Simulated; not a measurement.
## Does a hole trap itself on O in LaNbO4?

All numbers are calculated (PBE+U (O 7 eV), collinear spin, no spin-orbit coupling; PAW set soft_2, 420 eV, k-mesh 2×2×2), not measured.

The relaxed host crystal (Kohn–Sham gap 4.62 eV):

```xyz
12
Lattice="3.7151 -5.8254 0.0081 3.7151 5.8254 0.0081 -3.4384 0.0000 3.9838" Properties=species:S:1:pos:R:3 pbc="T T T"
La    1.1363   -1.5267    2.9959
La    2.8555    1.5267    1.0040
Nb    1.1363    4.6364    2.9959
Nb    2.8555   -4.6364    1.0040
O     2.5399    3.4713    2.6347
O    -0.2673    3.4713    3.3571
O     1.4519   -3.4713    1.3652
O     4.2591   -3.4713    0.6428
O     1.1047   -0.3802    0.7266
O     4.6064   -0.3802    1.2815
O     2.8872    0.3802    3.2734
O    -0.6145    0.3802    2.7185
```

One electron is taken from a supercell of 24 atoms over a uniform background. One run starts the hole on one O atom with its shell distorted, the others start it spread over all O atoms.

**Question.** Does it trap?

**Answer.** 

```json
{"start": "on one atom, shell distorted", "energy over the spread, relaxed state (eV)": "-1.54", "moment on the O atom (μB)": "0.83", "largest moment elsewhere (μB)": "0.02", "mean distance to its nearest Nb (Å; 1.860 in the host)": "2.125"}
{"start": "spread, atoms relaxed", "energy over the spread, relaxed state (eV)": "0.00", "moment on the O atom (μB)": "0.13", "largest moment elsewhere (μB)": "0.13", "mean distance to its nearest Nb (Å; 1.860 in the host)": "1.874"}
{"start": "spread, atoms held", "energy over the spread, relaxed state (eV)": "0.08", "moment on the O atom (μB)": "0.11", "largest moment elsewhere (μB)": "0.11", "mean distance to its nearest Nb (Å; 1.860 in the host)": "1.860"}
```

The hole stays on the atom (moment 0.83 μB), and this state lies 1.54 eV below the spread one. So it traps itself at this level of theory. The shell widens by 0.26 Å, as it does where an atom and its neighbours attract each other less.

Relaxed cell with the trapped carrier:

```
trapped
1.0
    -0.2767   -5.8254   -3.9919
    -0.2767    5.8254   -3.9919
     7.4303    0.0000    0.0162
La Nb O
4 4 16
Direct
  0.2570 0.9894 0.6250
  0.7549 0.4902 0.1290
  0.2571 0.5082 0.8769
  0.7431 0.0114 0.3766
  0.7007 0.5380 0.6003
  0.2239 0.0229 0.1245
  0.7807 0.9757 0.8780
  0.2640 0.4696 0.3726
  0.8765 0.4685 0.8082
  0.3696 0.9679 0.3160
  0.7800 0.3815 0.4371
  0.2799 0.8755 0.9341
  0.6359 0.0363 0.6886
  0.1235 0.5298 0.1812
  0.7214 0.1244 0.0661
  0.2198 0.6193 0.5657
  0.4293 0.3705 0.6364
  0.9359 0.8730 0.1349
  0.3754 0.3139 0.1194
  0.8778 0.8154 0.6089
  0.0639 0.1283 0.8636
  0.5646 0.6213 0.3771
  0.1171 0.1882 0.3883
  0.6354 0.6807 0.8750
```

Caveats: the spread carrier fills a band of a small cell, which overstates trapping; the result hangs on the U chosen (O p shell); only this site and start were tried.

Timing: 8 of the runs behind this took 5.6 s to 3.2 min of wall time each (median 31 s), on 8 threads of Arm Neoverse V1. For example: PBE+U single point (2 runs, 24 atoms), 5.6 to 17 s each; PBE+U cell relaxation (2 runs, 12 atoms), 28 to 33 s each; PBE+U relaxation (2 runs, 24 atoms), 79 s to 2.3 min each; PBE phonon run, 3.2 min. Launch command: `dft run input.yaml --threads 8 --pin off --max-ram 14336MiB --backend cpu --events-out ev --progress --plain --runs-dir out`. Each time covers all that its run computed. The machines were shared with other jobs. The program was a development build.
